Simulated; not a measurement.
# CrAgS2 (R3m): notebook

One crystal, CrAgS2, is run at these levels: revPBE, BLYP; tasks: band structure.

All numbers are computed with an electronic-structure code; they aren't measurements. Logs are shortened: lines on timing, memory, paths and dates and some standing lists are left out, and cuts for length are marked.

## (1) The structure

It takes space group R3m (No. 160, trigonal). The conventional cell has a = 3.497 Å, b = 3.497 Å, c = 20.481 Å, α = 90.00°, β = 90.00°, γ = 120.00°. Ag (site symmetry 3m) has 4 S at 2.36 to 2.71 Å as nearest neighbours. Around Cr (site symmetry 3m) lie 6 S at 2.39 to 2.45 Å. S (site symmetry 3m) is surrounded by 3 Cr at 2.45 Å and 3 Ag at 2.71 Å. S (site symmetry 3m) is surrounded by 1 Ag at 2.36 Å and 3 Cr at 2.39 Å.

## (2) Band structure, revPBE, collinear spin, ferromagnetic start

The input, input.yaml:

```yaml
crystal:
  lattice:
    - [1.7487, 1.0096124157, 6.827]
    - [-1.7487, 1.0096124157, 6.827]
    - [0.0, -2.0192248315, 6.827]
  atoms:
    - { symbol: Ag, position: [0.844, 0.844, 0.844] }
    - { symbol: Cr, position: [0.0, 0.0, 0.0], spin: 3.0 }
    - { symbol: S, position: [0.2659, 0.2659, 0.2659] }
    - { symbol: S, position: [0.7287, 0.7287, 0.7287] }
hamiltonian:
  xc: revpbe
  pseudopotentials: { kind: paw }
magnetization:
  spin_polarized: true
kpoints:
  mp_grid: { grid: [9, 9, 9] }
  band_path:
    path:
      - [[0.0, 0.0, 0.0], [0.5, 0.0, 0.0], [0.5, 0.1812466927, -0.1812466927]]
      - [[0.8187533073, 0.5, 0.1812466927], [0.5, 0.5, 0.5], [0.0, 0.0, 0.0], [0.3406233464, 0.0, -0.3406233464]]
      - [[0.6593766536, 0.3406233464, 0.0], [0.5, 0.5, 0.0], [0.6593766536, 0.6593766536, 0.1812466927], [0.5, 0.5, 0.5]]
      - [[0.5, 0.0, 0.0], [0.8187533073, 0.3406233464, 0.3406233464]]
    npoints: 14
scf:
  occupations: { method: fermi_dirac, width: 0.05 }
  n_extra_bands: 10
output:
  forces: true
  stress: true
  eigenvalues: true
  fatbands: true
  write_density: true
  write_potential: true
  elf: true
  volumetric_format: npy
```

Potentials or basis: built-in PAW.

The run is started by

```
$ dft run input.yaml --threads 2 --pin off --max-ram 5632MiB --backend cpu --events-out ev --progress --plain --runs-dir out
```

Log:

```text
Warning: RAYON_NUM_THREADS=2 ignored (pool sized by the plan → 2); use --threads N
basis.fft_grid_basis auto: the FFT boxes are laid along the combinations [[1, -1, 0], [0, 1, 0], [0, -1, 1]] of the cell's own vectors, 3.497, 7.119 and 3.497 Å long. The dense box has 24×48×24 points. Along the cell's own vectors, as sized, it would have 48×48×48, 4.00 times as many. Of the 6 symmetry operations that the crystal satisfies within crystal.symmetry.tolerance (time reversal apart; of a slab, those that keep its plane) the dense box along the cell's own vectors carries 6, and the one as laid loses 4 of those. basis.fft_grid_basis: typed keeps the cell's own vectors: state it where this run's energies or levels are differenced outside the engine with another run's, or held beside a run that keeps those vectors. Those combinations have planes normal to reciprocal vector 3, as the cell's own vectors have. Each planar average written beside output.write_density, output.write_potential has a row for each plane of the box: 24. The volumetric files lie along those combinations, not along the cell's own vectors: a cube or XSF file states them, and fields.json those of NumPy files.
scf.n_extra_bands = 10 over 23 filled bands (N_el = 45.0): the run solves 33 bands
Engine: dft, x86_64-unknown-linux-gnu
Pseudopotentials: kind: paw
Pseudopotential: Ag, paw, valence charge 19, recommended cutoff 420 eV (normal), Ag.paw
Pseudopotential: Cr, paw, valence charge 14, recommended cutoff 420 eV (normal), Cr.paw
Pseudopotential: S, paw, valence charge 6, recommended cutoff 420 eV (normal), S.paw
Functional definition: revPBE
  parameter kappa = 1.245
  parameter beta = 0.06672455060314922
  exchange = pbe_x(kappa = kappa, mu = beta*pi^2/3)
  correlation = pbe_c(beta = beta)
Crystal: 4 atoms, lattice volume = 72.319 Å³
Basis set: ecut = 420 eV, 1415 PW (Γ), FFT grids on a1−a2, a2, −a2+a3, exchange–correlation on 48×96×48 points (8 copies of the dense FFT grid, shifted against one another)
Bands: 33, of which v1, the nominal top of the filled ones, is band 23 counted from 1 (22 counted from 0)
Symmetry: 6 space group operations
Space group: R3m (ITA 160), of the structure as read, at distance tolerance 4.2e-5 Å
Magnetic group: BNS 160.65 (UNI 1295), of the structure as read, at distance tolerance 4.2e-5 Å
k-points: 85 of 729 (time reversal used)
Non-local potential: Ag, projectors of the file, l = 0: 3, l = 1: 2, l = 2: 2, l = 3: 1
Non-local potential: Cr, projectors of the file, l = 0: 3, l = 1: 2, l = 2: 3, l = 3: 1
Non-local potential: S, projectors of the file, l = 0: 2, l = 1: 2, l = 2: 2
PAW form: soft (Blöchl's): semilocal exchange-correlation on the pseudo side does not see the compensation charge
PAW frozen core: Ag, regenerated for the run's functional, and the local potential with it (the file was generated under x = pbe(κ = 0.804, μ = 0.2195149727645171), c = pbe(β = 0.06672455060314922))
PAW frozen core: Cr, regenerated for the run's functional, and the local potential with it (the file was generated under x = pbe(κ = 0.804, μ = 0.2195149727645171), c = pbe(β = 0.06672455060314922))
PAW frozen core: S, regenerated for the run's functional, and the local potential with it (the file was generated under x = pbe(κ = 0.804, μ = 0.2195149727645171), c = pbe(β = 0.06672455060314922))
PAW one-centre angular grid: Ag, 590 points (default); XC on 64 Gauss nodes
PAW one-centre angular grid: Cr, 590 points (default); XC on 64 Gauss nodes
PAW one-centre angular grid: S, 110 points (default); XC on 64 Gauss nodes
Initial density: superposition of atomic densities (chi_scale 0.1, normalization cell, long waves kept (reshape's long-wave potential 0.20 eV rms))
Starting moments: Σ|m| = 3 μB on 1 of 4 sites
Initial wavefunctions: pseudopotential atomic-orbital guess
[... 18 lines left out ...]
SCF 1 converged in 13 iterations: F = -12788.245124 eV  dr2 = 7.06e-10
NSCF: frozen V_eff on 130 k-points
SCF converged after 13 iterations
Magnetization: 3.0000 μB (24.0000 up, 21.0000 down)
Absolute magnetization: 3.2879 μB (∫|ρ↑−ρ↓|, with the PAW one-centre terms)
Spin contamination: 0.0617 ħ² per cell (⟨S²⟩ above its minimum at these occupations)
Per-site moments (μB) at R_I (Å): [(0.005570441252847896, 0.97410196125), (2.6783528866110062, 0.9840914481897016), (-0.02487870776375698, 1.0091264239163968), (-0.06260429484581298, 0.97410196125)]
Free energy (F): -12788.245124 eV
Harris-Foulkes:  -12788.245124 eV  (|F-HF|=5.49e-10)
Internal energy: -12788.245112 eV  (E = F + TS)
E sigma→0 (E₀):  -12788.245118 eV
Entropy (-TS):   -0.000012 eV (-0.003 meV/atom)
Fermi energy:    10.744935 eV
--- Per-component energies (eV) ---
  E_band       = -575.539305
  E_kinetic    = 1083.814782
  E_local      = -5023.809860  (includes V_loc(G=0)·N_el)
  E_nonlocal   = 218.098536
  E_hartree    = 2198.344509
  E_xc         = -518.179183
  E_vxc        = -586.031265  (∫ρ·V_xc dr)
  E_paw        = -6314.705631  (= ΣΔE_a)
  E_vpaw       = -664.300753  (= ΣTr[D̂ρ^β])
  E_aug_tail   = 0.000708  (compensation charges beyond the density's cutoff)
  E_ewald      = -4431.638060
  E_core_change = -0.170913  (= ΣΔE_core)
  E_smearing   = -0.000012  (= −TS)
  E_closure    = -0.000000  (closes the sum)
  Σ components = -12788.245124   (vs F -12788.245124, Δ=0.00e0)
--- Forces (eV/Å), atoms counted from 1 ---
  atom   1  Ag    -0.00000000    -0.00000000     0.37636686
  atom   2  Cr     0.00000000     0.00000000    -0.07499454
  atom   3  S      0.00000000    -0.00000000     0.21528287
  atom   4  S     -0.00000000     0.00000000    -0.51666075
  max |Σ_I F_I| component: 5.56e-6 eV/Å
--- Stress (GPa, compression-positive) ---
        3.337745       0.000000       0.000000
        0.000000       3.337745      -0.000000
        0.000000      -0.000000       3.676187
  P = ⅓ Tr σ = 3.4506 GPa (34.506 kbar)
--- Band table (eV; the first three rows and the last of 170) ---
  k-point 0 ↑: bands = ["-80.9133", "-62.4134", "-44.4780", "-44.3893", "-44.3893", "-33.7366", "-33.7059", "-33.7059", "-3.7806", "-2.3631", "3.9687", "5.6643", "6.2963", "6.2963", "6.6228", "6.6228", "7.0029", "7.0029", "8.9954", "9.0195", "9.0195", "9.1694", "10.1738", "10.1738", "12.4459", "12.6022", "12.6022", "16.0320", "18.1090", "18.4947", "18.4947", "20.3646", "20.4024"]
  k-point 1 ↑: bands = ["-80.9133", "-62.4132", "-44.4778", "-44.3906", "-44.3897", "-33.7362", "-33.7091", "-33.7067", "-3.6513", "-2.3192", "4.1163", "5.7044", "6.2043", "6.3012", "6.4447", "6.6320", "6.8320", "7.0749", "8.6557", "8.8266", "9.0451", "9.4088", "9.8704", "10.2783", "12.0437", "12.4871", "13.0093", "16.6341", "18.0525", "18.5304", "18.9195", "19.2131", "20.4233"]
  k-point 2 ↑: bands = ["-80.9131", "-62.4126", "-44.4775", "-44.3937", "-44.3905", "-33.7349", "-33.7172", "-33.7087", "-3.2921", "-2.2082", "4.4878", "5.6226", "5.8113", "6.2235", "6.2553", "6.7054", "6.7413", "7.2101", "7.7586", "8.5563", "9.0073", "9.5381", "9.8638", "10.2838", "11.4630", "12.3171", "13.7966", "16.6741", "17.5395", "18.5422", "19.1290", "19.8099", "20.1464"]
  k-point 84 ↓: bands = ["-80.9125", "-59.4552", "-44.4710", "-44.3925", "-44.3916", "-30.8475", "-30.7623", "-30.7594", "-3.4719", "-2.5628", "4.7956", "6.0316", "6.2496", "6.4008", "6.6069", "6.6700", "6.9294", "8.0416", "8.1487", "9.0845", "9.4830", "11.8620", "12.1110", "12.6204", "13.2011", "13.8071", "14.6820", "16.4931", "17.6094", "18.8484", "19.5564", "19.8717", "20.8746"]
```

bands.tsv:

```text
[... 154 lines left out ...]
```

rho_z.tsv:

```text
# z_ang	rho[e/angstrom^3]	rho_spin[e/angstrom^3]
# format = dft-planar-average/11
# lattice	1.748700000	1.009612416	6.827000000
# lattice	-1.748700000	1.009612416	6.827000000
# lattice	0.000000000	-2.019224831	6.827000000
# sites	4
# site	47	0.000000000	-0.000000000	17.285964000
# site	24	0.000000000	0.000000000	0.000000000
# site	16	0.000000000	-0.000000000	5.445897900
# site	16	0.000000000	-0.000000000	14.924504700
0.000000	1.143457e0	1.306946e-1
0.296640	9.706172e-1	1.227188e-1
0.593279	7.701230e-1	1.021168e-1
0.889919	5.817547e-1	7.676062e-2
1.186559	4.323347e-1	5.320629e-2
1.483199	3.298743e-1	3.461829e-2
[... 16 lines left out ...]
6.526074	1.292695e0	1.016134e-1
6.822714	1.255257e0	1.223771e-1
```

Wall time 36 s (2 threads of Intel Xeon Platinum 8488C (Sapphire Rapids), shared host); peak memory 0.65 GiB.

What came out:

- Free energy: -12788.2451 eV
- Pressure: 3.5 GPa
- Largest force: 0.517 eV/Å
- Band gap on the k mesh: 0.83 eV, indirect (least direct gap 0.94 eV)
- Band gap along the path: 0.81 eV, indirect (least direct gap 0.94 eV)
- Net moment: 3.00 μB per cell
- Absolute moment: 3.29 μB per cell
- Site moments: Ag +0.01; Cr +2.68; S -0.02, -0.06 μB

Forces in eV/Å, atoms in the order of the input:
```
Ag   0.000  0.000  0.376
Cr   0.000  0.000 -0.075
S    0.000  0.000  0.215
S    0.000  0.000 -0.517
```

Levels at the corners of the path, in eV from the valence-band top:
Spin up:
```tsv
point	band 22	band 23	band 24	band 25	band 26	band 27
Γ	-1.15	-0.15	-0.15	2.12	2.28	2.28
L	-1.24	-0.79	-0.57	1.60	1.92	4.08
B1	-1.07	-0.48	-0.42	1.33	1.81	4.08
B	-1.07	-0.48	-0.42	1.33	1.81	4.08
Z	-0.52	-0.52	-0.46	2.49	2.49	3.85
Γ	-1.15	-0.15	-0.15	2.12	2.28	2.28
X	-1.08	-0.48	-0.40	1.29	1.80	4.08
Q	-1.08	-0.48	-0.40	1.29	1.80	4.08
F	-1.12	-0.79	-0.62	2.21	2.39	2.82
P1	-1.16	-0.78	-0.60	1.90	2.28	3.03
Z	-0.52	-0.52	-0.46	2.49	2.49	3.85
L	-1.24	-0.79	-0.57	1.60	1.92	4.08
P	-1.16	-0.78	-0.60	1.90	2.28	3.03
```
Spin down:
```
point  band 17  band 18  band 19  band 20  band 21  band 22  band 23  band 24  band 25  band 26
    Γ    -2.64    -2.64    -1.34    -0.18    -0.18     1.23     1.50     1.50     2.75     3.40
    L    -3.13    -2.63    -2.40    -1.74    -1.40     1.08     2.35     2.53     3.07     3.23
   B1    -3.43    -2.90    -2.60    -1.73    -1.52     1.91     2.20     2.41     2.59     3.14
    B    -3.43    -2.90    -2.60    -1.73    -1.52     1.91     2.20     2.41     2.59     3.14
    Z    -3.47    -2.32    -2.32    -0.56    -0.56     1.51     1.51     2.15     3.61     3.61
    Γ    -2.64    -2.64    -1.34    -0.18    -0.18     1.23     1.50     1.50     2.75     3.40
    X    -3.44    -2.80    -2.68    -1.71    -1.55     1.91     2.26     2.38     2.57     3.14
    Q    -3.44    -2.80    -2.68    -1.71    -1.55     1.91     2.26     2.38     2.57     3.14
    F    -3.12    -2.20    -2.10    -1.89    -1.53     0.81     2.41     2.59     3.29     3.54
   P1    -3.13    -2.33    -2.08    -1.74    -1.60     0.86     2.41     2.54     3.15     3.47
    Z    -3.47    -2.32    -2.32    -0.56    -0.56     1.51     1.51     2.15     3.61     3.61
    L    -3.13    -2.63    -2.40    -1.74    -1.40     1.08     2.35     2.53     3.07     3.23
    P    -3.13    -2.33    -2.08    -1.74    -1.60     0.86     2.41     2.54     3.15     3.47
```

Caveat: a cell with one magnetic atom can't hold antiferromagnetic order, which such compounds often take; the PAW data sets come from PBE, with cores solved anew for the run's functional, which leaves a small shift of forces and pressure. A hybrid or GW would open this gap; revPBE tends to underestimate it.

## (3) Band structure, BLYP, collinear spin, ferromagnetic start

Changes to input.yaml since step 2:

```diff
@@ -11,3 +11,3 @@
 hamiltonian:
-  xc: revpbe
+  xc: blyp
   pseudopotentials: { kind: paw }
@@ -32,5 +32 @@
   fatbands: true
-  write_density: true
-  write_potential: true
-  elf: true
-  volumetric_format: npy
```

Potentials or basis: built-in PAW.

The run is started by

```
$ dft run input.yaml --threads 2 --pin off --max-ram 5632MiB --backend cpu --events-out ev --progress --plain --runs-dir out
```

Wall time 32 s (2 threads of Intel Xeon Platinum 8488C (Sapphire Rapids), shared host); peak memory 0.64 GiB.

The run converged. Its results:

| Item | Value |
| --- | --- |
| Free energy | -12805.5468 eV |
| Pressure | 6.8 GPa |
| Largest force | 0.484 eV/Å |
| Band gap on the k mesh | 0.70 eV, indirect (least direct gap 0.99 eV) |
| Band gap along the path | 0.68 eV, indirect (least direct gap 0.99 eV) |
| Net moment | 3.00 μB per cell |
| Absolute moment | 3.18 μB per cell |
| Site moments | Ag +0.01; Cr +2.65; S -0.00, -0.04 μB |

Forces on the atoms (eV/Å):
```
Ag   0.000  0.000  0.342
Cr   0.000  0.000 -0.033
S    0.000  0.000  0.175
S    0.000  0.000 -0.484
```

Stress tensor (GPa, compression positive):
```
6.56 0.00 0.00
0.00 6.56 0.00
0.00 0.00 7.30
```

Levels at the corners of the path, in eV from the valence-band top:
Spin up:
```tsv
point	band 22	band 23	band 24	band 25	band 26	band 27
Γ	-1.13	-0.17	-0.17	2.11	2.29	2.29
L	-1.20	-0.76	-0.55	1.62	1.95	4.10
B1	-1.03	-0.46	-0.40	1.38	1.85	4.06
B	-1.03	-0.46	-0.40	1.38	1.85	4.06
Z	-0.53	-0.53	-0.44	2.49	2.49	3.78
Γ	-1.13	-0.17	-0.17	2.11	2.29	2.29
X	-1.04	-0.46	-0.38	1.35	1.84	4.07
Q	-1.04	-0.46	-0.38	1.35	1.84	4.07
F	-1.10	-0.76	-0.60	2.24	2.40	2.87
P1	-1.14	-0.75	-0.57	1.92	2.29	3.08
Z	-0.53	-0.53	-0.44	2.49	2.49	3.78
L	-1.20	-0.76	-0.55	1.62	1.95	4.10
P	-1.14	-0.75	-0.57	1.92	2.29	3.08
```
Spin down:
| point | band 19 | band 20 | band 21 | band 22 | band 23 | band 24 |
| --- | --- | --- | --- | --- | --- | --- |
| Γ | -1.32 | -0.18 | -0.18 | 1.07 | 1.29 | 1.29 |
| L | -2.40 | -1.77 | -1.38 | 0.92 | 2.13 | 2.31 |
| B1 | -2.61 | -1.77 | -1.54 | 1.70 | 2.03 | 2.20 |
| B | -2.61 | -1.77 | -1.54 | 1.70 | 2.03 | 2.20 |
| Z | -2.36 | -0.55 | -0.55 | 1.30 | 1.30 | 1.95 |
| Γ | -1.32 | -0.18 | -0.18 | 1.07 | 1.29 | 1.29 |
| X | -2.70 | -1.76 | -1.57 | 1.70 | 2.08 | 2.17 |
| Q | -2.70 | -1.76 | -1.57 | 1.70 | 2.08 | 2.17 |
| F | -2.12 | -1.91 | -1.53 | 0.68 | 2.17 | 2.34 |
| P1 | -2.11 | -1.74 | -1.59 | 0.72 | 2.17 | 2.31 |
| Z | -2.36 | -0.55 | -0.55 | 1.30 | 1.30 | 1.95 |
| L | -2.40 | -1.77 | -1.38 | 0.92 | 2.13 | 2.31 |
| P | -2.11 | -1.74 | -1.59 | 0.72 | 2.17 | 2.31 |

Caveat: a cell with one magnetic atom can't hold antiferromagnetic order, which such compounds often take; the PAW data sets come from PBE, with cores solved anew for the run's functional, which leaves a small shift of forces and pressure.
